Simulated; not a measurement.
# MnAu4 (I4/m): further runs

The runs below take MnAu4 through relaxation of cell and atoms, single point, with BLYP, PBE.

Everything below comes from runs of the program. Logs are shortened: lines on timing, memory, paths and dates and some standing lists are left out, and cuts for length are marked.

## 1. Starting point

The structure is tetragonal, space group I4/m (No. 87). Conventional cell: a = 6.531 Å, b = 6.531 Å, c = 4.002 Å, α = 90.00°, β = 90.00°, γ = 90.00°. Around Au (site symmetry m) lie 9 Au at 2.85 to 2.98 Å and 3 Mn at 2.86 to 2.93 Å. Around Mn (site symmetry 4/m) lie 12 Au at 2.86 to 2.93 Å.

The cell is a database's computed one.

## 2. Relaxation of cell and atoms, BLYP, collinear spin, ferromagnetic start

File input.yaml:

```yaml
crystal:
  lattice:
    - [-3.2652766479, 3.2652766479, 2.0010586799]
    - [3.2652766479, -3.2652766479, 2.0010586799]
    - [3.2652766479, 3.2652766479, -2.0010586799]
  atoms:
    - { symbol: Au, position: [0.601544965, 0.204611735, 0.8061567] }
    - { symbol: Au, position: [0.795388265, 0.601544965, 0.39693323] }
    - { symbol: Au, position: [0.204611735, 0.398455035, 0.60306677] }
    - { symbol: Au, position: [0.398455035, 0.795388265, 0.1938433] }
    - { symbol: Mn, position: [0.0, 0.0, 0.0], spin: 4.0 }
hamiltonian:
  xc: blyp
  pseudopotentials: { kind: paw }
magnetization:
  spin_polarized: true
kpoints:
  mp_grid: { grid: [8, 8, 8] }
scf:
  occupations: { method: fermi_dirac, width: 0.05 }
output:
  forces: true
  stress: true
relax:
  f_tol: 0.01
  max_steps: 40
  cell: { stress_tol: 0.05 }
```

Potentials or basis: built-in PAW.

Started as:

```bash
dft run input.yaml --threads 2 --pin off --max-ram 5632MiB --backend cpu --events-out ev --progress --plain --runs-dir out
```

Standard output:

```text
Warning: RAYON_NUM_THREADS=2 ignored (pool sized by the plan → 2); use --threads N
Engine: dft, x86_64-unknown-linux-gnu
Pseudopotentials: kind: paw
Pseudopotential: Au, paw, valence charge 19, recommended cutoff 420 eV (normal), Au.paw
Pseudopotential: Mn, paw, valence charge 15, recommended cutoff 420 eV (normal), Mn.paw
Functional definition: BLYP
  parameter beta = 0.0042
  parameter a = 0.04918
  parameter b = 0.132
  parameter c = 0.2533
  parameter d = 0.349
  exchange = b88_x(beta = beta)
  correlation = lyp_c(a = a, b = b, c = c, d = d)
Crystal: 5 atoms, lattice volume = 85.341 Å³
Basis set: ecut = 420 eV, 1671 PW (Γ), exchange–correlation on 72×72×72 points (8 copies of the dense FFT grid, shifted against one another)
Bands: 57, of which v1, the nominal top of the filled ones, is band 46 counted from 1 (45 counted from 0)
Symmetry: 8 space group operations
Space group: I4/m (ITA 87), of the structure as read, at distance tolerance 4.4e-5 Å
Magnetic group: BNS 87.75 (UNI 735), of the structure as read, at distance tolerance 4.4e-5 Å
k-points: 78 of 512
Non-local potential: Au, projectors of the file, l = 0: 3, l = 1: 2, l = 2: 2, l = 3: 1
Non-local potential: Mn, projectors of the file, l = 0: 3, l = 1: 2, l = 2: 3, l = 3: 1
PAW form: soft (Blöchl's): semilocal exchange-correlation on the pseudo side does not see the compensation charge
PAW frozen core: Au, regenerated for the run's functional, and the local potential with it (the file was generated under x = pbe(κ = 0.804, μ = 0.2195149727645171), c = pbe(β = 0.06672455060314922))
PAW frozen core: Mn, regenerated for the run's functional, and the local potential with it (the file was generated under x = pbe(κ = 0.804, μ = 0.2195149727645171), c = pbe(β = 0.06672455060314922))
PAW one-centre angular grid: Au, 590 points (default); XC on 64 Gauss nodes
PAW one-centre angular grid: Mn, 590 points (default); XC on 64 Gauss nodes
Initial density: superposition of atomic densities (chi_scale 0.1, normalization cell, long waves kept (reshape's long-wave potential 0.01 eV rms))
Starting moments: Σ|m| = 4 μB on 1 of 5 sites
Initial wavefunctions: pseudopotential atomic-orbital guess
Functional: x = b88, c = lyp
SCF iter   1: F=—  HF=-56615.571562 eV  |F-HF|=—  |Δ(HF+E_count)|=         —  Δρ=1.15e-1 (↑9.53e-2 ↓1.15e-1)  dr2=5.86e1  dr2_m=1.20e-1  M=3.500 μB ∫|m|=3.717 μB  β_m=0.30  ethr=3.10e-3  ⟨swp⟩=5.7  Hψ=28587  notcnv=0  defer=44
Mixer restart at iter 1: flushing history
preconditioner: auto → Kerker (q_TF=auto, 2.758 Å⁻¹)  [metal: Δε(μ)=0.004 eV  Ē_g=8.648 eV  σ=0.050 eV  W_gap=0.02  n_scr=36 (ndim 8)  ℏωp=28.7 eV  f_vac=0.000  D(μ)=3.08/eV (n_scr^D=16)]
spin=Collinear: Kerker preconditioning applied to the charge; magnetization (m = ρ↑ − ρ↓) channel mixes plain (no charge-response kernel on spin).
SCF iter   2: F=—  HF=-56612.791072 eV  |F-HF|=—  |Δ(HF+E_count)|=    2.78e0  Δρ=5.02e-2 (↑4.12e-2 ↓5.02e-2)  dr2=1.56e1  dr2_m=2.10e-2  M=3.685 μB ∫|m|=3.965 μB  β_m=0.40  ethr=3.10e-3  ⟨swp⟩=3.1  Hψ=19230  notcnv=0  defer=446
SCF iter   3: F=—  HF=-56610.674211 eV  |F-HF|=—  |Δ(HF+E_count)|=    2.12e0  Δρ=1.60e-2 (↑1.60e-2 ↓1.60e-2)  dr2=2.57e0  dr2_m=2.61e-3  M=3.743 μB ∫|m|=4.069 μB  β_m=0.52  ethr=3.10e-3  ⟨swp⟩=2.9  Hψ=15666  notcnv=0  defer=456
SCF iter   4: F=—  HF=-56609.995226 eV  |F-HF|=—  |Δ(HF+E_count)|=   6.79e-1  Δρ=1.34e-2 (↑9.37e-3 ↓1.34e-2)  dr2=2.90e-1  dr2_m=1.11e-2  M=3.854 μB ∫|m|=4.202 μB  β_m=0.71  ethr=2.82e-3  ⟨swp⟩=2.1  Hψ=11817  notcnv=0  defer=453
SCF iter   5: F=—  HF=-56610.246434 eV  |F-HF|=—  |Δ(HF+E_count)|=         —  Δρ=1.50e-2 (↑3.94e-3 ↓1.50e-2)  dr2=1.44e-1  dr2_m=6.34e-2  M=4.058 μB ∫|m|=4.402 μB  β_m=0.71  ethr=3.19e-4  ⟨swp⟩=2.2  Hψ=15866  notcnv=0  defer=461
Mixer restart at iter 5: flushing history
SCF iter   6: F=—  HF=-56610.288767 eV  |F-HF|=—  |Δ(HF+E_count)|=   4.23e-2  Δρ=6.49e-3 (↑6.49e-3 ↓5.23e-3)  dr2=7.57e-3  dr2_m=2.44e-2  M=4.086 μB ∫|m|=4.430 μB  β_m=0.85  ethr=1.59e-4  ⟨swp⟩=2.4  Hψ=14941  notcnv=0  defer=461
SCF iter   7: F=—  HF=-56610.284081 eV  |F-HF|=—  |Δ(HF+E_count)|=   4.69e-3  Δρ=3.12e-3 (↑3.12e-3 ↓2.29e-3)  dr2=2.64e-2  dr2_m=1.94e-4  M=4.088 μB ∫|m|=4.430 μB  β_m=0.75  ethr=8.31e-6  ⟨swp⟩=2.0  Hψ=17595  notcnv=0  defer=465
SCF iter   8: F=—  HF=-56610.277275 eV  |F-HF|=—  |Δ(HF+E_count)|=   6.81e-3  Δρ=7.46e-4 (↑7.18e-4 ↓7.46e-4)  dr2=7.86e-4  dr2_m=1.54e-5  M=4.090 μB ∫|m|=4.434 μB  β_m=0.88  ethr=8.31e-6  ⟨swp⟩=2.0  Hψ=16699  notcnv=0  defer=465
SCF iter   9: F=—  HF=-56610.278182 eV  |F-HF|=—  |Δ(HF+E_count)|=   9.07e-4  Δρ=4.07e-4 (↑2.77e-4 ↓4.07e-4)  dr2=3.48e-4  dr2_m=5.54e-6  M=4.083 μB ∫|m|=4.428 μB  β_m=0.94  ethr=8.63e-7  ⟨swp⟩=2.0  Hψ=14642  notcnv=0  defer=465
SCF iter  10: F=—  HF=-56610.278212 eV  |F-HF|=—  |Δ(HF+E_count)|=   2.99e-5  Δρ=9.12e-5 (↑9.12e-5 ↓4.20e-5)  dr2=1.35e-5  dr2_m=1.69e-6  M=4.083 μB ∫|m|=4.428 μB  β_m=0.97  ethr=3.83e-7  ⟨swp⟩=1.9  Hψ=11348  notcnv=0  defer=465
SCF iter  11: F=—  HF=-56610.278211 eV  |F-HF|=—  |Δ(HF+E_count)|=   1.02e-6  Δρ=2.69e-5 (↑2.69e-5 ↓2.07e-5)  dr2=2.21e-6  dr2_m=1.40e-8  M=4.083 μB ∫|m|=4.428 μB  β_m=0.98  ethr=1.49e-8  ⟨swp⟩=2.0  Hψ=15334  notcnv=0  defer=467
SCF iter  12: F=—  HF=-56610.278211 eV  |F-HF|=—  |Δ(HF+E_count)|=   2.44e-7  Δρ=8.19e-6 (↑3.98e-6 ↓8.19e-6)  dr2=1.64e-7  dr2_m=4.47e-9  M=4.083 μB ∫|m|=4.428 μB  β_m=0.99  ethr=2.43e-9  ⟨swp⟩=2.0  Hψ=13332  notcnv=0  defer=466
[... 92 lines left out ...]
preconditioner: auto → Kerker (q_TF=auto, 2.423 Å⁻¹)  [metal: Δε(μ)=0.029 eV  Ē_g=8.888 eV  σ=0.050 eV  W_gap=0.14  n_scr=16 (ndim 8)  ℏωp=27.5 eV  f_vac=0.000  D(μ)=1.67/eV (n_scr^D=12)]
spin=Collinear: Kerker preconditioning applied to the charge; magnetization (m = ρ↑ − ρ↓) channel mixes plain (no charge-response kernel on spin).
SCF iter   2: F=—  HF=-56610.532685 eV  |F-HF|=—  |Δ(HF+E_count)|=   1.29e-5  Δρ=5.60e-5 (↑4.21e-5 ↓5.60e-5)  dr2=4.55e-6  dr2_m=3.60e-7  M=4.214 μB ∫|m|=4.551 μB  β_m=0.65  ethr=2.98e-8  ⟨swp⟩=2.2  Hψ=12759  notcnv=0
SCF iter   3: F=—  HF=-56610.532685 eV  |F-HF|=—  |Δ(HF+E_count)|=   1.10e-7  Δρ=1.13e-5 (↑1.13e-5 ↓1.12e-5)  dr2=3.62e-7  dr2_m=2.24e-8  M=4.214 μB ∫|m|=4.551 μB  β_m=0.74  ethr=5.00e-9  ⟨swp⟩=2.0  Hψ=13185  notcnv=0
SCF iter   4: F=—  HF=-56610.532685 eV  |F-HF|=—  |Δ(HF+E_count)|=   9.30e-8  Δρ=6.88e-6 (↑6.88e-6 ↓5.46e-6)  dr2=1.67e-7  dr2_m=1.64e-9  M=4.214 μB ∫|m|=4.551 μB  β_m=0.73  ethr=3.98e-10  ⟨swp⟩=2.0  Hψ=14345  notcnv=0
SCF iter   5: F=—  HF=-56610.532685 eV  |F-HF|=—  |Δ(HF+E_count)|=   2.58e-9  Δρ=2.14e-6 (↑2.09e-6 ↓2.14e-6)  dr2=1.74e-8  dr2_m=1.80e-9  M=4.214 μB ∫|m|=4.551 μB  β_m=0.86  ethr=1.83e-10  ⟨swp⟩=2.0  Hψ=13267  notcnv=0
SCF iter   6: F=—  HF=-56610.532685 eV  |F-HF|=—  |Δ(HF+E_count)|=   4.05e-9  Δρ=6.15e-7 (↑6.15e-7 ↓4.58e-7)  dr2=8.40e-10  dr2_m=1.75e-11  M=4.214 μB ∫|m|=4.551 μB  β_m=0.93  ethr=1.91e-11  ⟨swp⟩=2.0  Hψ=12856  notcnv=0
SCF iter   7: F=-56610.532685 eV  HF=-56610.532685 eV  |F-HF|=3.42e-9  |Δ(HF+E_count)|=   1.27e-9  Δρ=1.32e-6 (↑4.05e-7 ↓1.32e-6)  dr2=3.74e-9  dr2_m=1.92e-10  M=4.214 μB ∫|m|=4.551 μB  ethr=1.00e-12  ⟨swp⟩=2.0  Hψ=24867  notcnv=0
SCF 7 converged in 7 iterations: F = -56610.532685 eV  dr2 = 3.74e-9
relax step   7: F+E_penalty+E_count = -56610.53268485 eV  Δ(F+E_penalty+E_count) = -4.934e-5 eV  max|allowed force component| = 2.053e-3 eV/Å  Δτ_max = 0.0018 Å  P = -0.000 GPa  Ω = 93.233 Å³  energy of the carried Pulay correction = -2.019e-6 eV  (7 SCF iters, dr2 threshold 7.16e-9 eV, accepted)
iter 1 solved again at ethr=5.49e-9 eV; its pass at ethr=3.10e-3 eV (dr2=5.00e-6 eV) is discarded
SCF iter   1: F=—  HF=-56610.532328 eV  |F-HF|=—  |Δ(HF+E_count)|=         —  Δρ=8.37e-5 (↑8.37e-5 ↓8.29e-5)  dr2=5.34e-7  dr2_m=6.96e-10  M=4.214 μB ∫|m|=4.551 μB  β_m=0.65  ethr=5.49e-9  ⟨swp⟩=4.0  Hψ=57911  notcnv=0
preconditioner: auto → Kerker (q_TF=auto, 2.423 Å⁻¹)  [metal: Δε(μ)=0.030 eV  Ē_g=8.888 eV  σ=0.050 eV  W_gap=0.15  n_scr=16 (ndim 8)  ℏωp=27.5 eV  f_vac=0.000  D(μ)=1.67/eV (n_scr^D=12)]
spin=Collinear: Kerker preconditioning applied to the charge; magnetization (m = ρ↑ − ρ↓) channel mixes plain (no charge-response kernel on spin).
SCF iter   2: F=—  HF=-56610.532649 eV  |F-HF|=—  |Δ(HF+E_count)|=   3.21e-4  Δρ=3.00e-5 (↑3.00e-5 ↓2.97e-5)  dr2=6.90e-8  dr2_m=7.59e-11  M=4.214 μB ∫|m|=4.551 μB  β_m=0.65  ethr=5.87e-10  ⟨swp⟩=1.0  Hψ=8893  notcnv=0
SCF iter   3: F=—  HF=-56610.532696 eV  |F-HF|=—  |Δ(HF+E_count)|=   4.73e-5  Δρ=4.36e-7 (↑4.36e-7 ↓2.67e-7)  dr2=8.99e-11  dr2_m=5.60e-11  M=4.214 μB ∫|m|=4.551 μB  β_m=0.58  ethr=7.58e-11  ⟨swp⟩=1.6  Hψ=9811  notcnv=0
SCF iter   4: F=—  HF=-56610.532695 eV  |F-HF|=—  |Δ(HF+E_count)|=   9.63e-7  Δρ=1.76e-7 (↑8.65e-8 ↓1.76e-7)  dr2=5.33e-11  dr2_m=8.16e-12  M=4.214 μB ∫|m|=4.551 μB  β_m=0.79  ethr=1.00e-12  ⟨swp⟩=2.0  Hψ=14986  notcnv=0
SCF iter   5: F=—  HF=-56610.532695 eV  |F-HF|=—  |Δ(HF+E_count)|=  5.82e-11  Δρ=1.12e-7 (↑8.69e-8 ↓1.12e-7)  dr2=2.42e-11  dr2_m=6.08e-12  M=4.214 μB ∫|m|=4.551 μB  β_m=0.90  ethr=1.00e-12  ⟨swp⟩=1.0  Hψ=8892  notcnv=0
SCF iter   6: F=-56610.532695 eV  HF=-56610.532695 eV  |F-HF|=2.91e-11  |Δ(HF+E_count)|=  7.28e-12  Δρ=4.51e-8 (↑1.96e-8 ↓4.51e-8)  dr2=1.63e-12  dr2_m=3.62e-13  M=4.214 μB ∫|m|=4.551 μB  ethr=1.00e-12  ⟨swp⟩=2.5  Hψ=25491  notcnv=0
SCF 8 converged in 6 iterations: F = -56610.532695 eV  dr2 = 1.63e-12
relax step   8: F+E_penalty+E_count = -56610.53269529 eV  Δ(F+E_penalty+E_count) = -1.044e-5 eV  max|allowed force component| = 2.054e-3 eV/Å  Δτ_max = 0.0000 Å  P = -0.000 GPa  Ω = 93.233 Å³  stress off target by 2.67e-2 GPa  SCF on the basis re-selected at this cell (its energy is not comparable with the rows above)  (6 SCF iters)
basis re-selected at this cell: Δ(F+E_penalty+E_count) = -1.044e-5 eV, ΔP = -0.000 GPa vs the last step (what re-selecting the basis moved, of the pressure what is left beyond the Pulay correction that the steps carried, after the strain that the cell walked since its last selection, with what the two solves' SCF thresholds leave and, on support functions, any second-order correction that the steps lacked; it is no measure of the basis error at this ecutwfc). This SCF's stress stands 2.67e-2 GPa from its target on what of the cell is left free (relax.cell.stress_tol is 5.00e-2 GPa) and its largest allowed force component is 2.05e-3 eV/Å (relax.f_tol is 1.00e-2 eV/Å): within both
SCF converged after 6 iterations
Magnetization: 4.2139 μB (47.6069 up, 43.3931 down)
Absolute magnetization: 4.5553 μB (∫|ρ↑−ρ↓|, with the PAW one-centre terms)
Spin contamination: 0.2773 ħ² per cell (⟨S²⟩ above its minimum at these occupations)
Per-site moments (μB) at R_I (Å): [(0.02417171933529103, 1.204428405660337), (0.024171719335290987, 1.204428405660337), (0.024171719335290564, 1.2044284056603372), (0.024171719335290862, 1.204428405660337), (4.0968359241344725, 1.204428405660337)]
Free energy (F): -56610.532695 eV
Harris-Foulkes:  -56610.532695 eV  (|F-HF|=2.91e-11)
Internal energy: -56610.518773 eV  (E = F + TS)
E sigma→0 (E₀):  -56610.525734 eV
Entropy (-TS):   -0.013922 eV (-2.784 meV/atom)
Fermi energy:    17.422852 eV
--- Per-component energies (eV) ---
  E_band       = -1260.903292
  E_kinetic    = 2716.866909
  E_local      = -9563.347288  (includes V_loc(G=0)·N_el)
  E_nonlocal   = 533.496197
  E_hartree    = 4006.809182
  E_xc         = -1007.497996
  E_vxc        = -1220.432756  (∫ρ·V_xc dr)
  E_paw        = -40260.610686  (= ΣΔE_a)
  E_vpaw       = -1741.109875  (= ΣTr[D̂ρ^β])
  E_aug_tail   = 0.005222  (compensation charges beyond the density's cutoff)
  E_ewald      = -13036.821862
  E_core_change = 0.581550  (= ΣΔE_core)
  E_smearing   = -0.013922  (= −TS)
  E_closure    = -0.000000  (closes the sum)
  Σ components = -56610.532695   (vs F -56610.532695, Δ=0.00e0)
--- Forces (eV/Å), atoms counted from 1 ---
  atom   1  Au    -0.00087686     0.00205406     0.00000000
  atom   2  Au     0.00205406     0.00087686    -0.00000000
  atom   3  Au    -0.00205406    -0.00087686     0.00000000
  atom   4  Au     0.00087686    -0.00205406     0.00000000
  atom   5  Mn    -0.00000000     0.00000000     0.00000000
  max |Σ_I F_I| component: 3.47e-18 eV/Å
--- Stress (GPa, compression-positive) ---
        0.013076       0.000000       0.000000
       -0.000000       0.013076       0.000000
        0.000000       0.000000      -0.026703
  P = ⅓ Tr σ = -0.0002 GPa (-0.002 kbar)
--- Relaxed structure (6 steps of the walk, 6 accepted, 2 SCFs on fresh bases) ---
  F+E_penalty+E_count = -56610.53269529 eV   max|allowed force component| = 2.054e-3 eV/Å   (the final SCF, on the basis selected at the relaxed cell)
  cell:  # Å, volume = 93.2333 Å³
    - [-3.378537268385097, 3.378537268385097, 2.0419909822353093]
    - [3.378537268385097, -3.378537268385097, 2.0419909822353093]
    - [3.378537268385097, 3.378537268385097, -2.0419909822353093]
  atoms:
    - { symbol: Au, position: [0.6004605941204902, 0.20792970740805927, 0.8083903015285494] }
    - { symbol: Au, position: [0.7920702925919407, 0.6004605941204902, 0.3925308867124311] }
    - { symbol: Au, position: [0.20792970740805913, 0.3995394058795097, 0.6074691132875688] }
    - { symbol: Au, position: [0.39953940587950965, 0.7920702925919407, 0.19160969847145043] }
    - { symbol: Mn, position: [-7.304878075192106e-20, -1.3281596500348996e-19, -2.05864745755411e-19] }
```

It took 2 min on 2 threads of Intel Xeon 6975P-C (Granite Rapids), shared host; peak memory 0.87 GiB.

Results:

```yaml
Free_energy: -56610.5327 eV
Relaxed_volume: 18.65 Å³/atom
Relaxed_cell: a = 5.196 Å, b = 5.196 Å, c = 5.196 Å, α = 98.88°, β = 98.88°, γ = 133.72°
Space_group_after_relaxing_to_0.05_Å: I4/m (No. 87)
Energy_gained_by_relaxing: 50.9 meV/atom
Ionic_steps: 8
Pressure_after_relaxing: 0.0 GPa
Net_moment: 4.21 μB per cell
Absolute_moment: 4.56 μB per cell
Site_moments: Au +0.02; Mn +4.10 μB
```

Forces in eV/Å, atoms in the order of the input:
```
Au  -0.001  0.002  0.000
Au   0.002  0.001  0.000
Au  -0.002 -0.001  0.000
Au   0.001 -0.002  0.000
Mn   0.000  0.000  0.000
```

The path:
| step | energy change (eV) | largest force (eV/Å) | volume (Å³) |
| --- | --- | --- | --- |
| 1 | 0.0000 | 0.1001 | 85.34 |
| 2 | -0.1767 | 0.0215 | 98.20 |
| 3 | -0.2471 | 0.0256 | 94.25 |
| 4 | -0.2513 | 0.0109 | 93.08 |
| 5 | -0.2516 | 0.0025 | 93.23 |
| 6 | -0.2544 | 0.0027 | 93.23 |
| 7 | -0.2545 | 0.0022 | 93.23 |
| 8 | -0.2545 | 0.0022 | 93.23 |

Final structure:
```
Au Mn
1.0
    -3.37854    3.37854    2.04199
     3.37854   -3.37854    2.04199
     3.37854    3.37854   -2.04199
Au Mn
4 1
Direct
  0.60046 0.20793 0.80839
  0.79207 0.60046 0.39253
  0.20793 0.39954 0.60747
  0.39954 0.79207 0.19161
  0.00000 0.00000 0.00000
```

Caveat: the plane-wave basis is chosen anew once the cell has moved, so the energies of steps on either side of that aren't comparable; the PAW data sets come from PBE, with cores solved anew for the run's functional, which leaves a small shift of forces and pressure. Spin-orbit coupling is left out, which matters for the levels of Au.

## 3. Single point, PBE, collinear spin, ferromagnetic start

input.yaml, as its differences from that of step 2:

```diff
@@ -12,3 +12,3 @@
 hamiltonian:
-  xc: blyp
+  xc: pbe
   pseudopotentials: { kind: paw }
@@ -19,3 +19,3 @@
 scf:
-  occupations: { method: fermi_dirac, width: 0.05 }
+  occupations: { method: gaussian, width: 0.012 }
 output:
@@ -23,5 +23,6 @@
   stress: true
-relax:
-  f_tol: 0.01
-  max_steps: 40
-  cell: { stress_tol: 0.05 }
+  eigenvalues: true
+  write_density: true
+  write_potential: true
+  elf: true
+  volumetric_format: npy
```

Potentials or basis: built-in PAW.

Started as:

```bash
dft run input.yaml --threads 2 --pin off --max-ram 5632MiB --backend cpu --events-out ev --progress --plain --runs-dir out
```

Run time: 22 s. Hardware: 2 threads of Intel Xeon 6975P-C (Granite Rapids), shared host; peak memory 0.8 GiB.

The run converged. Its results:

* Free energy: -56496.5416 eV
* Pressure: 2.0 GPa
* Largest force: 0.032 eV/Å
* Band gap on the k mesh: none (metal or under the smearing width)
* Net moment: 4.18 μB per cell
* Absolute moment: 4.53 μB per cell
* Site moments: Au +0.03; Mn +4.03 μB

Forces on the atoms (eV/Å):
```
Au   0.031  0.003  0.000
Au   0.003 -0.031  0.000
Au  -0.003  0.031  0.000
Au  -0.031 -0.003  0.000
Mn   0.000  0.000  0.000
```

Levels at points of the mesh, in eV from the Fermi level:
Spin up:
```tsv
k point	band 45	band 46	band 47	band 48	band 49	band 50	band 51	band 52
(0.00, 0.00, 0.00)	-1.76	-1.76	1.10	1.67	1.67	2.36	7.14	7.24
(0.00, 0.00, -0.50)	-1.76	-1.69	-1.51	0.77	3.14	3.19	5.46	5.69
(0.00, -0.50, 0.00)	-1.78	-1.70	-1.45	-1.01	1.46	1.55	3.17	5.36
(-0.50, -0.50, -0.50)	-1.79	-1.57	-1.57	-1.57	-1.49	1.31	6.34	9.49
```
Spin down:
```tsv
k point	band 39	band 40	band 41	band 42	band 43	band 44	band 45	band 46	band 47	band 48
(0.00, 0.00, 0.00)	-3.12	-2.16	-2.08	-1.54	0.56	1.14	1.27	1.27	1.78	1.78
(0.00, 0.00, -0.50)	-2.57	-2.52	-2.32	-2.16	0.70	0.92	0.95	1.06	1.49	1.55
(0.00, -0.50, 0.00)	-2.73	-2.46	-2.37	-1.66	-0.90	-0.76	0.97	1.14	1.34	1.64
(-0.50, -0.50, -0.50)	-2.34	-2.20	-2.20	-2.05	-1.75	-1.75	1.46	1.47	1.47	1.49
```
